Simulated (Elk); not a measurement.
## Ca: computed DOS

```
CELL_PARAMETERS angstrom
1.97128 -3.39549 0.00000
1.97128 3.39549 0.00000
0.00000 0.00000 6.50911
ATOMIC_POSITIONS crystal
Ca 0.83559 0.16441 0.25000
Ca 0.16441 0.83559 0.75000
```

Structure from Materials Project entry mp-132 (possibly hypothetical), not relaxed further.

The calculation used DFT, PBE, all-electron APW+lo, Dirac cores, scalar-relativistic bands in Elk 11.2.3 with local patches.

Sampling and basis: a Γ-centred 9×9×5 k mesh, Fermi–Dirac smearing of 0.0544 eV, R·Kmax = 8 on the mean sphere radius, lmax = 10, no spin polarisation; local orbitals for empty d or f shells were added to the species files; no run of a second program bears this one out, and levels, gaps and moments can depend on Elk's basis and start.

States per eV and cell, averaged over 0.6 eV, from -4.4 to 5.9 eV, with energies (bin centres) from the Fermi level; empty bins are left out. The partial columns, the largest 4 alone, are parts inside the muffin-tin spheres by angular momentum, or the part between the spheres (interstitial), summed over atoms of an element.

| E (eV) | total | interstitial | Ca d | Ca s | Ca p |
| --- | --- | --- | --- | --- | --- |
| -4.2 | 0.02 | 0.02 | 0.00 | 0.00 | 0.00 |
| -3.6 | 0.28 | 0.25 | 0.00 | 0.03 | 0.00 |
| -3.0 | 0.52 | 0.46 | 0.00 | 0.05 | 0.01 |
| -2.4 | 0.71 | 0.62 | 0.01 | 0.06 | 0.02 |
| -1.9 | 0.99 | 0.85 | 0.03 | 0.07 | 0.03 |
| -1.3 | 1.41 | 1.18 | 0.10 | 0.09 | 0.05 |
| -0.7 | 1.68 | 1.35 | 0.20 | 0.07 | 0.06 |
| -0.1 | 2.19 | 1.69 | 0.38 | 0.04 | 0.09 |
| 0.5 | 3.98 | 2.76 | 1.07 | 0.02 | 0.13 |
| 1.0 | 2.66 | 1.60 | 0.99 | 0.01 | 0.05 |
| 1.6 | 4.90 | 2.60 | 2.20 | 0.02 | 0.08 |
| 2.2 | 3.98 | 1.72 | 2.22 | 0.01 | 0.03 |
| 2.8 | 3.52 | 1.24 | 2.26 | 0.01 | 0.01 |
| 3.3 | 5.45 | 1.53 | 3.86 | 0.02 | 0.03 |
| 3.9 | 7.09 | 1.66 | 5.35 | 0.04 | 0.04 |
| 4.5 | 2.43 | 0.74 | 1.58 | 0.08 | 0.03 |
| 5.1 | 2.80 | 1.23 | 1.27 | 0.24 | 0.06 |
| 5.7 | 2.29 | 1.10 | 0.95 | 0.14 | 0.10 |

Q: Which of the resolved shells contributes most within 0.3 eV of the Fermi level?

A: Ca d, with 21 % of all states there; Ca p follows with 4 %.

Run time: the Elk run behind this (2 atoms in its input) took 2.3 min on one thread of Arm Neoverse V1. Command: `OMP_NUM_THREADS=1 elk`. The host was shared with other jobs, which can slow a run.
